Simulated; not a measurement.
# Relaxation of TaMo

Level of theory: DFT PBEsol, scalar-relativistic, plane waves, PAW. Run with 420 eV cutoff, 12×12×12 k-mesh, Gaussian smearing of 0.10 eV, no spin polarisation.

What was changed: 2 of 4 Mo sites taken by Ta, cell and atoms relaxed.

Spin–orbit coupling is left out, which can shift energies with elements as heavy as these.

Command:

```bash
dft run input.yaml --threads 1 --pin off --max-ram 2560MiB --backend cpu --events-out ev --progress --plain --runs-dir out
```

Input:

```yaml
crystal:
  lattice:
    - [0.0, -3.2050093665, 3.2050093665]
    - [3.2050093665, -3.2050093665, 0.0]
    - [3.2050093665, 0.0, 3.2050093665]
  atoms:
    - { symbol: Mo, position: [0.0, 0.0, 0.0] }
    - { symbol: Ta, position: [0.25, 0.25, 0.25] }
    - { symbol: Ta, position: [0.5, 0.5, 0.5] }
    - { symbol: Mo, position: [0.75, 0.75, 0.75] }
basis:
  ecutwfc: 420
kpoints:
  mp_grid: { grid: [12, 12, 12] }
hamiltonian:
  xc: pbesol
scf:
  occupations: { method: gaussian, width: 0.1 }
output:
  forces: true
  stress: true
  eigenvalues: true
  write_density: true
  write_potential: true
  elf: true
  volumetric_format: npy
relax:
  adjacent_minimum: "off"
  f_tol: 0.015
  max_steps: 60
  cell: { stress_tol: 0.15 }
```

F is the free energy. Steps run on the plane waves of an earlier cell, but the last one, and at times one on the way, on a freshly chosen basis, so a repeated geometry can differ a little in energy.

At step 2 the energy rises: a step can overshoot before the optimiser corrects it.

Steps:

| step | F − F(1) (eV) | largest force component (eV/Å) | V (Å³/atom) | P (GPa) |
| --- | --- | --- | --- | --- |
| 1 | 0.0000 | 0.000 | 16.461 | -2.05 |
| 2 | 0.0234 | 0.000 | 15.945 | 5.98 |
| 3 | -0.0037 | 0.000 | 16.326 | -0.07 |
| 4 | -0.0036 | 0.000 | 16.326 | -0.07 |

Relaxed structure:

```xyz
4
Lattice="0.0000 -3.1962 3.1962 3.1962 -3.1962 0.0000 3.1962 0.0000 3.1962" Properties=species:S:1:pos:R:3 pbc="T T T"
Mo    0.0000    0.0000    0.0000
Ta    1.5981   -1.5981    1.5981
Ta    3.1962   -3.1962    3.1962
Mo    4.7944   -4.7944    4.7944
```

It takes space group Fd-3m (No. 227, cubic). Conventional cell: a = 6.392 Å, b = 6.392 Å, c = 6.392 Å, α = 90.00°, β = 90.00°, γ = 90.00°. Around Mo (site symmetry -43m) lie 4 Ta at 2.77 Å and 4 Mo at 2.77 Å. Ta (site symmetry -43m) is surrounded by 4 Mo at 2.77 Å and 4 Ta at 2.77 Å.

The run converged. Time: 67 s on 1 thread of Intel(R) Xeon(R) Processor @ 2.50GHz (Skylake/Cascade Lake), with other jobs on the host, peak memory 0.47 GiB.